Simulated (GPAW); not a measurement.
Si2Ni:

```
Ni Si
1.0
     0.00000    2.70300    2.70300
     2.70300    0.00000    2.70300
     2.70300    2.70300    0.00000
Ni Si
1 2
Cartesian
  0.0000 0.0000 0.0000
  4.0545 4.0545 4.0545
  1.3515 1.3515 1.3515
```

| Quantity | Value |
| --- | --- |
| Program | GPAW 26.7.0 |
| Task | relaxation of cell and atoms |
| Functional | PBEsol |
| Dispersion | D3(BJ) |
| Potentials or basis | PAW data sets generated in the run's folder for this functional |
| Cutoff | 600 eV |
| Basis | pw |
| k mesh | 9 × 9 × 9 |
| Occupations | fermi-dirac, width 0.05 eV |
| Spin | collinear spin, ferromagnetic start |
| Starting moments | [1.0, 0.0, 0.0] μB |

At the start: pressure -4.3 GPa; volume 13.17 Å³/atom.

Question: How do energy, volume and symmetry change on relaxing?

Answer: Over 3 steps the energy falls by 4.7 meV/atom and the volume is 12.80 Å³/atom (-2.8 %); space group Fm-3m (No. 225, to 0.05 Å); moment 0.00 μB per cell.

Step by step:
```
step  energy change (eV)  largest force (eV/Å)  pressure (GPa)  volume (Å³)
   1              0.0000                0.0000           -4.27        39.50
   2             -0.0047                0.0000           -3.54        39.30
   3             -0.0141                0.0000            0.11        38.39
```

Final structure:
```xyz
3
Lattice="0.0000 2.6775 2.6775 2.6775 0.0000 2.6775 2.6775 2.6775 0.0000" Properties=species:S:1:pos:R:3 pbc="T T T"
Ni    0.0000    0.0000    0.0000
Si    4.0163    4.0163    4.0163
Si    1.3388    1.3388    1.3388
```

Caveat: each step starts from the last one's moments, so a moment once lost doesn't come back; the stock nickel data set gives pressures a few GPa off other programs; the real-space grid changes only in steps as the cell moves; pairwise dispersion overbinds metals, which lowers pressure and volume.

Time and hardware: the PBEsol+D3(BJ) cell relaxation behind this (3 atoms in its input) took 3.1 min on one thread of Arm Neoverse V1. The host was shared with other jobs, which can slow a run.
